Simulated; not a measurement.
LiC (Immm) from a database structure, relaxed with r2SCAN, was run in a plane-wave code under altered settings. All numbers are computed, without spin polarisation but where a row says otherwise.

```yaml
crystal:
  lattice:
    - [-1.80540, 2.41098, 2.67887]
    - [1.80540, -2.41098, 2.67887]
    - [1.80540, 2.41098, -2.67887]
  atoms:
    - { symbol: Li, position: [0.73875, 0.23875, 0.50000] }
    - { symbol: Li, position: [0.26125, 0.76125, 0.50000] }
    - { symbol: C, position: [0.87045, 0.00000, 0.87045] }
    - { symbol: C, position: [0.12955, 0.00000, 0.12955] }
```

The base run's other keys:
```yaml
kpoints:
  mp_grid: { grid: [6, 6, 6] }
hamiltonian:
  xc: pbe
scf:
  occupations: { method: fixed }
  n_extra_bands: 5
```

It takes 6 iterations with 903 plane waves at 420 eV and 46 k points, and leaves a mean stress of +1.16 GPa. The gap over this mesh is 3.368 eV. It ran on 4 threads of Arm Neoverse N1 (shared host).

Outcomes, with energy and stress as changes against the base:

| setting | outcome | ΔF (meV/atom) | Δ mean stress (GPa) | gap on the mesh (eV) | iterations | wall time |
| --- | --- | --- | --- | --- | --- | --- |
| basis.ecutrho_ratio: 12 | converged | 0.0 | 0.00 | 3.368 | 6 | 1.2 s |
| scf.mixing.beta: 0.05 | converged | 0.0 | 0.00 | 3.368 | 6 | 0.87 s |
| scf.mixing.ndim: 30 | converged | 0.0 | 0.00 | 3.368 | 6 | 0.89 s |
| scf.occupations: gaussian 0.5 | converged | 0.0 | 0.00 | 3.368 | 6 | 0.89 s |
| kpoints.mp_grid.grid: [8, 8, 1] | converged, warned | +197 | +3.74 | 3.376 | 6 | 0.76 s |
| kpoints.mp_grid.grid: [3, 3, 3] | converged | +2.8 | +0.06 | 3.554 | 6 | 0.46 s |
| scf.eigensolver.kind: dense | cut off | – | – | – | 4 | 66 s |
| scf.occupations: cold 0.05 | converged | 0.0 | 0.00 | 3.368 | 5 | 0.84 s |
| basis.xc_grid: 1 | converged | 0.0 | 0.00 | 3.368 | 6 | 0.89 s |
| scf.occupations: gaussian 0.001 | converged | 0.0 | 0.00 | 3.368 | 6 | 0.94 s |
| scf.n_extra_bands: 0 | converged | 0.0 | 0.00 | 3.368 | 6 | 0.77 s |
| scf.n_bands: 12 | refused | – | – | – | – | 0.03 s |

A dash marks a value that wasn't obtained or can't be compared. «Cut off» means the job's short time limit, which needn't be the setting's fault. Stress is positive in compression. Its mean hides that meshes of lower symmetry stress the axes unequally. The base took 1.1 s.

- kpoints.mp_grid.grid: [8, 8, 1]. The free energy moves by +197 meV an atom, the mean stress by +3.74 GPa and the gap on the mesh by +0.008 eV (to 3.376). The mesh breaks the crystal's symmetry, so the stress, and any force that symmetry no longer fixes, lose it too. The mesh is too coarse. Warned: symmetry narrowed by mesh.
- kpoints.mp_grid.grid: [3, 3, 3]. The free energy moves by +2.8 meV an atom, the mean stress by +0.06 GPa and the gap on the mesh by +0.186 eV (to 3.554). The gap changes mostly because other points are sampled; a mesh that misses a band edge overestimates it. The mesh is too coarse.
- scf.eigensolver.kind: dense. It was cut off at its time limit, after 4 iterations (the base needs 6).
- scf.n_bands: 12. It is rejected at once. Error: YAML parse error: line 18 column 3: unknown field `n_bands`, expected one of max_iter, algorithm, n_extra_bands, self_checks, convergence, lower_state_search, omitted_lower_state_checks, lower_solution_reach, mixing, occupations, eigensolver, initial_density, exx

Within 1 meV an atom, 0.1 GPa and 0.005 eV of the base stay: basis.ecutrho_ratio: 12; scf.mixing.beta: 0.05; scf.mixing.ndim: 30; scf.occupations: gaussian 0.5; scf.occupations: cold 0.05; basis.xc_grid: 1; scf.occupations: gaussian 0.001; scf.n_extra_bands: 0.
